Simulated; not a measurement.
## TiGeSb on a mismatched substrate

These are results of DFT r2SCAN, scalar-relativistic, plane waves, PAW, not measurements. (500 eV cutoff, 10×10×6 k-mesh, Gaussian smearing of 0.10 eV, no spin polarisation)

Reference structure (relaxed):

```xyz
6
Lattice="3.7013 0.0000 0.0000 0.0000 3.7013 0.0000 0.0000 0.0000 8.2389" Properties=species:S:1:pos:R:3 pbc="T T T"
Ti    1.8507    0.0000    2.0366
Ti    0.0000    1.8507    6.2023
Ge    0.0000    0.0000    0.0000
Ge    1.8507    1.8507    0.0000
Sb    1.8507    0.0000    5.0737
Sb    0.0000    1.8507    3.1652
```

The a-b plane is strained alike in both directions, as on a substrate, while c and the atoms relax within the symmetry that the strain leaves. Stress is positive in compression; energies are free energies at the smearing used, per atom. In a metal the modulus and the response of c depend on the k mesh and the smearing, and in simple metals such as Al they can be off by tens of per cent.

```json
{"strain (%)": "-4.0", "c (Å)": "8.4037", "σ in plane (GPa)": "12.17", "ΔE (meV/atom)": "52.97"}
{"strain (%)": "-2.0", "c (Å)": "8.3173", "σ in plane (GPa)": "5.54", "ΔE (meV/atom)": "12.49"}
{"strain (%)": "+0.0", "c (Å)": "8.2389", "σ in plane (GPa)": "0.00", "ΔE (meV/atom)": "0.00"}
{"strain (%)": "+2.0", "c (Å)": "8.1667", "σ in plane (GPa)": "-4.55", "ΔE (meV/atom)": "11.14"}
```

Q: Get the biaxial modulus twice, from the stresses and from the energies of the innermost pair.

A: From stress: M = −Δσ/Δε = (5.54 − (-4.55)) / 0.040 = 252 GPa. Two in-plane directions each store σε/2, so the energy density is Mε²: M = (mean ΔE)/(V ε²) = 11.82 meV / (18.812 Å³ × 0.020²) × 0.16022 GPa Å³/meV = 252 GPa. The two agree.

Q: How does c respond, and up to what thickness can a film with 1 % or 2 % misfit stay coherent on a thick substrate?

A: c answers with ε_c = −0.46 ε. In an isotropic solid that ratio is 2ν/(1 − ν), so ν = r/(2 + r) = 0.19. A film of thickness h stores Mε²h per area, 25.2 mJ/m² per nm at 1 %. The Matthews–Blakeslee balance for pure edge misfit dislocations, h = b/(8πf(1 + ν)) × (ln(h/b) + 1), with b taken as the in-plane vector a = 3.70 Å, solved by iteration, gives 4.3 nm at f = 1 % and 1.5 nm at 2 %. This is an isotropic estimate in which the moduli cancel; the real Burgers vector, glide system, anisotropy and slow kinetics can shift it by a factor of a few, mostly upward.

Cost: 4 runs of about 17 core-minutes in all, on Arm Neoverse V2 (shared hosts).